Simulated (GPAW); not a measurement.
# HfS2 (P-3m1) in GPAW: notebook, part 2 of 4

GPAW 26.7.0.

## 3. Equation of state, optPBE-vdW

The input, run.py:

```python
from ase import Atoms
from ase.eos import EquationOfState
from ase.io import Trajectory
from ase.units import GPa
from gpaw import GPAW, PW

atoms = Atoms(['Hf', 'S', 'S'],
              cell=[[3.63966418, 0.0, 0.0],
                    [-1.81983209, 3.1520416411, 0.0],
                    [0.0, 0.0, 6.05556247]],
              scaled_positions=[[0.0, 0.0, 0.0],
                                [0.3333333333, 0.6666666667, 0.23604795],
                                [0.6666666667, 0.3333333333, 0.76395205]],
              pbc=True)

traj = Trajectory('eos.traj', 'w')
volumes, energies = [], []
for x in [0.94, 0.96, 0.98, 1.0, 1.02, 1.04, 1.06]:
    a = atoms.copy()
    a.set_cell(atoms.cell * x**(1 / 3), scale_atoms=True)
    calc = GPAW(mode=PW(600),
                xc={'name': 'optPBE-vdW', 'backend': 'libvdwxc'},
                kpts={'size': (6, 6, 3), 'gamma': True},
                occupations={'name': 'fermi-dirac', 'width': 0.05},
                nbands=24,
                convergence={'density': 1e-05, 'energy': 1e-05},
                maxiter=150,
                txt=f'eos-{x:.2f}.txt')
    a.calc = calc
    energies.append(a.get_potential_energy(force_consistent=True))
    volumes.append(a.get_volume())
    calc.write(f'eos-{x:.2f}.gpw')
    traj.write(a)
    print(f'{x:.2f} {volumes[-1]:10.4f} A^3 {energies[-1]:14.6f} eV', flush=True)

v0, e0, B = EquationOfState(volumes, energies, eos='birchmurnaghan').fit()
print(f'V0 = {v0:.4f} A^3, E0 = {e0:.6f} eV, B0 = {B / GPa:.2f} GPa')
```

Potentials or basis: GPAW PAW data sets (gpaw-data 1.2.1), pw.

Command:

```sh
> OMP_NUM_THREADS=1 python run.py
```

Output:

```text
__  _  _
 | _ |_)|_||  |
 |__||  | ||/\| - 26.7.0

Input parameters:
  mode=PW(ecut=600.0),
  convergence={'density': 1e-05, 'energy': 1e-05},
  kpts=MonkhorstPack(size=(6, 6, 3), gamma=True),
  maxiter=150,
  nbands=24,
  occupations=Occupations(name='fermi-dirac', width=0.05),
  xc=XC(name='optPBE-vdW', backend='libvdwxc')

Diagonalizing LCAO Hamiltonian
Converting LCAO to pw mode

            S

         S

       Hf

Atoms  # Å, Bohr magnetons
|   | symbol |         x |        y |        z |    initial magnetic moments |
|---|--------|-----------|----------|----------|-----------------------------|
| 0 |     Hf |  0.000000 | 0.000000 | 0.000000 | ( 0.0000,  0.0000,  0.0000) |
| 1 |      S | -0.000000 | 2.072961 | 1.410084 | ( 0.0000,  0.0000,  0.0000) |
| 2 |      S |  1.795237 | 1.036480 | 4.563636 | ( 0.0000,  0.0000,  0.0000) |

Unit cell  # Å
| periodic |         x |        y |        z |  lengths |     angles |
|----------|-----------|----------|----------|----------|------------|
|      yes |  3.590473 | 0.000000 | 0.000000 | 3.590473 |  90.000000 |
|      yes | -1.795237 | 3.109441 | 0.000000 | 3.590473 |  90.000000 |
|      yes |  0.000000 | 0.000000 | 5.973721 | 5.973721 | 120.000000 |

Number of symmetries: 12
Symmetry operations  # r_c * U_cc + t_c -> r_c
|    | kind |            matrix            |
|----|------|------------------------------|
|  0 |  σ   |  1, 1, 0,  0,-1, 0,  0, 0, 1 |
|  1 |  S6  |  1, 1, 0, -1, 0, 0,  0, 0,-1 |
|  2 |  E   |  1, 0, 0,  0, 1, 0,  0, 0, 1 |
|  3 |  C2  |  1, 0, 0, -1,-1, 0,  0, 0,-1 |
|  4 |  C2  |  0, 1, 0,  1, 0, 0,  0, 0,-1 |
|  5 |  C3  |  0, 1, 0, -1,-1, 0,  0, 0, 1 |
|  6 |  S6  |  0,-1, 0,  1, 1, 0,  0, 0,-1 |
|  7 |  σ   |  0,-1, 0, -1, 0, 0,  0, 0, 1 |
|  8 |  σ   | -1, 0, 0,  1, 1, 0,  0, 0, 1 |
|  9 |  i   | -1, 0, 0,  0,-1, 0,  0, 0,-1 |
| 10 |  C3  | -1,-1, 0,  1, 0, 0,  0, 0, 1 |
| 11 |  C2  | -1,-1, 0,  0, 1, 0,  0, 0,-1 |

BZ-sampling:
  Number of BZ points: 108
  Number of IBZ points: 17

  Monkhorst-Pack size: [6, 6, 3]
  Monkhorst-Pack shift: [0.08333333333333333, 0.08333333333333333, 0.0]

K-points  # in reciprocal-cell coordinates
|     |                                coordinates |     weight |
|-----|--------------------------------------------|------------|
|   0 | (  0.00000000,   0.00000000,   0.00000000) | 0.00925926 |
|   1 | (  0.00000000,   0.00000000,   0.33333333) | 0.01851852 |
|   2 | (  0.16666667,   0.00000000,  -0.33333333) | 0.05555556 |
|   3 | (  0.16666667,   0.00000000,   0.00000000) | 0.05555556 |
|   4 | (  0.16666667,   0.00000000,   0.33333333) | 0.05555556 |
|   5 | (  0.33333333,  -0.16666667,   0.00000000) | 0.05555556 |
|   6 | (  0.33333333,  -0.16666667,   0.33333333) | 0.11111111 |
|   7 | (  0.33333333,   0.00000000,  -0.33333333) | 0.05555556 |
|   8 | (  0.33333333,   0.00000000,   0.00000000) | 0.05555556 |
|   9 | (  0.33333333,   0.00000000,   0.33333333) | 0.05555556 |
| ... |                                            |            |
|  16 | (  0.50000000,   0.50000000,   0.33333333) | 0.05555556 |

Plane wave coefficients: 2244
Cutoff: 600.0 eV

Spin-components: 1 (collinear spins)
Bands:           24
Projectors:      16
Spin-degeneracy: 2
Datatype:        complex128

Parallelization:
  kpt:    1
  domain: 1
  band:   1

Density:
  Valence electrons: 24.0
  Components: 1
  Grid points: [21 21 35]
  Charge: 0.0  # |e|

Potential:
  Grid points: [21 21 35]

species:
  Hf:
    name:    Hafnium
    Z:       72.0
    valence: 12
    core:    60
    charge:  0.0  # [|e|]
    compensation charges:
      type: gauss
      rc: 0.41  # [Å]
      lmax: 2
    cutoffs:
      filter: 2.36  # [Å]
      core: 4.02  # [Å]
    projectors
    | kind |    occ | energy [eV] | rcut [Å] |
    |------|--------|-------------|----------|
    |   5s |  2.000 |     -66.831 |    1.397 |
    |   6s |  2.000 |      -5.097 |    1.397 |
    |   5p |  6.000 |     -35.599 |    1.307 |
    |   6p |  0.000 |      -1.401 |    1.307 |
    |   5d |  2.000 |      -2.699 |    1.334 |
    |    d |        |      24.513 |    1.334 |

    Using partial waves for Hf as LCAO basis

  S:
    name:    Sulfur
    Z:       16.0
    valence: 6
    core:    10
    charge:  0.0  # [|e|]
    compensation charges:
      type: gauss
      rc: 0.24  # [Å]
      lmax: 2
    cutoffs:
      filter: 1.77  # [Å]
      core: 1.66  # [Å]
    projectors
    | kind |    occ | energy [eV] | rcut [Å] |
    |------|--------|-------------|----------|
    |   3s |  2.000 |     -17.254 |    0.974 |
    |   3p |  4.000 |      -7.008 |    0.979 |
    |    s |        |       9.957 |    0.974 |
    |    p |        |      20.203 |    0.979 |
    |    d |        |       0.000 |    0.900 |

    Using partial waves for S as LCAO basis

Reference energy: -431601.355070  # eV

eigensolver:
  PPCG
  Converge bands: occupied
  niter=2

density mixing:
  MSR1-Mixer
  Pratt-step length: 0.05
  Maximum mixing coefficient: 0.75
  Old densities: 10
  SVD Regularization: 0.005
  Good broyden scale: 1.0
  Trust region scale: 1.0
  Backstep threshold: 4.0
  History deletion threshold: 6.0
  Fourier metric: weight=20.0, sigma=0.015

occupation numbers:
  Fermi-Dirac:
    width: 0.0500  # eV

poisson solver:
  ecut: 4800.0  # eV

xc functional:
  name: vdW-optPBE with libvdwxc
  Mode: serial
  Semilocal: GGA_X_OPTPBE_VDW+LDA_C_PW with 2 nearest neighbor stencil
  Corresponding non-local functional: vdW-DF
  Local blocksize: 42 x 42 x 70
  PAW datasets: PBE

convergence criteria:
- Maximum integral of absolute [dens]ity change: 1e-05 electrons / valence electron
- Maximum [total energy] change in last 3 cyles: 1e-05 eV / valence electron
- Maximum integral of absolute [eigenst]ate change: 4e-08 eV^2 / valence electron
maximum number of iterations: 150

SCF iterations
|iter     | |      energy | eigst |  dens |
|---------|-|-------------|-------|-------|
|iter:   1| |  -63.784754 | -0.03 |       |
|iter:   2| |  -63.602319 | -1.87 | -1.01 |
|iter:   3| |  -63.005427 | -1.29 | -1.05 |
|iter:   4| |  -63.009985 | -2.41 | -1.57 |
|iter:   5| |  -63.004510 | -3.23 | -1.81 |
|iter:   6| |  -63.006338 | -3.55 | -2.07 |
|iter:   7| |  -63.006367 | -5.33 | -3.25 |
|iter:   8| |  -63.006372c| -6.39 | -3.69 |
|iter:   9| |  -63.006372c| -7.89c| -4.76 |
|iter:  10| |  -63.006372c| -8.32c| -5.36c|

Converged in 10 steps
Energy contributions relative to reference atoms: (reference = -431601.355070)

Energy contributions:
  Kinetic:          37.682334
  Coulomb:         -37.749049
  Zero:             -0.493052
  External:          0.000000
  Xc:              -62.446604
  Entropy:          -0.000001
  Spinorbit:         0.000000
  ----------------------------
  Free energy:     -63.006372
  Extrapolated:    -63.006372

dipole moment: (-6.508980, -11.273884, -21.658885)  # |e|*Ang

Fermi level: 5.813
Eigenvalues  # (at kpt = [0.000, 0.000, 0.000])
| band index |      eig [eV] | occ [0-2] |
|------------|---------------|-----------|
|          0 |       -56.748 |     2.000 |
|        ... |               |           |
|          4 |        -7.946 |     2.000 |
|          5 |        -6.176 |     2.000 |
|          6 |         0.511 |     2.000 |
|          7 |         2.328 |     2.000 |
|          8 |         2.328 |     2.000 |
|          9 |         5.123 |     2.000 |
[... 8 lines left out ...]
|         18 |        11.314 |     0.000 |
|         19 |        14.941 |     0.000 |
|        ... |               |           |
|         23 |        19.729 |     0.000 |

Gap: 1.272 eV
Transition (v -> c):
  (s=0, k=0, n=11, [0.00, 0.00, 0.00]) -> (s=0, k=16, n=12, [0.50, 0.50, 0.33])
Direct/indirect transitions are different
Direct gap: 1.984 eV
Transition at: (s=0, k=7, n=11, [0.33, 0.00, -0.33])
# Writing to eos-0.96.gpw (mode='')
```

Wall time 95 s (1 thread of Intel Xeon Platinum 8488C (Sapphire Rapids), shared host); peak memory 0.28 GiB.

What came out:

* Equilibrium volume: 23.92 Å³/atom
* Bulk modulus at fixed shape and positions: 92 GPa
* Pressure derivative of the bulk modulus: 4.0

Energy against volume, from the lowest point:
```
volume (Å³/atom)  energy (meV/atom)
          21.768              64.81
          22.231              38.44
          22.694              19.50
          23.157               7.16
          23.620               0.84
          24.084               0.00
          24.547               4.15
```

Caveat: the cell was scaled at fixed shape and fractional positions, which overstates the stiffness of a crystal with free parameters, most of all of layers and chains; the PAW data sets were made with another functional, which shifts forces and pressure a little.

(Continued in part 3 of 4.)
